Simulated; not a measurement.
## CaTl3: what symmetry allows forces and stress to be

```
Ca Tl
1.0
     4.78945    0.04794   -0.04794
     0.04794    4.78945    0.04794
    -0.04794    0.04794    4.78945
Ca Tl
1 3
Direct
  0.98877 0.01123 0.98877
  0.98787 0.48421 0.50757
  0.50757 0.01213 0.51579
  0.51579 0.49243 0.98787
```

Method: DFT PBEsol, scalar-relativistic, plane waves, PAW.

Settings: cutoff 420 eV, Γ-centred mesh 9×9×9 on the computed 4-atom cell, Gaussian smearing of 0.10 eV; no spin polarisation.

This distorted cell has space group R3, with 3 operations.

Question: Without a calculation: in which directions can each atom feel a force?

Answer: A force must be left unchanged by every operation that keeps its atom in place, so it lies in the space that those operations leave fixed. Atoms that the group maps onto each other feel forces of one size.
| atom | site symmetry | operations at the site | equivalent to atom | allowed force (Cartesian) |
| --- | --- | --- | --- | --- |
| Ca1 | 3. | 3 | 1 | along (-0.58, 0.58, -0.58) |
| Tl2 | 1 | 1 | 2 | any direction |
| Tl3 | 1 | 1 | 2 | any direction |
| Tl4 | 1 | 1 | 2 | any direction |

That leaves 4 independent force components of 12, tied by 1 condition that the forces sum to zero, so 3 remain. A relaxation in this cell that keeps the symmetry moves the atoms in these directions alone.

Question: And the stress tensor?

Answer: It must be invariant under the point group, which leaves 2 independent components: xx = yy, xx = zz, yy = zz, yz = xy. Further linear relations between components hold in this frame.

Question: Do the computed values obey this?

Answer: Yes. Forces (eV/Å):
```
Ca1  0.354 -0.354  0.354
Tl2  0.250  0.335 -0.269
Tl3 -0.269 -0.250 -0.335
Tl4 -0.335  0.269  0.250
```

Stress (GPa, compression positive, xx yy zz yz xz xy): -0.02 -0.02 -0.02 -0.36 0.36 -0.36. The program imposes the same operations on density, forces and stress, so this confirms the analysis and is no independent test of the calculation.

Spin–orbit coupling is left out, which can shift energies with elements as heavy as these.

Cost: the PBEsol single point behind this (4 atoms in its input) took 21 s of wall time on one thread (processor not recorded). The program was a development build.
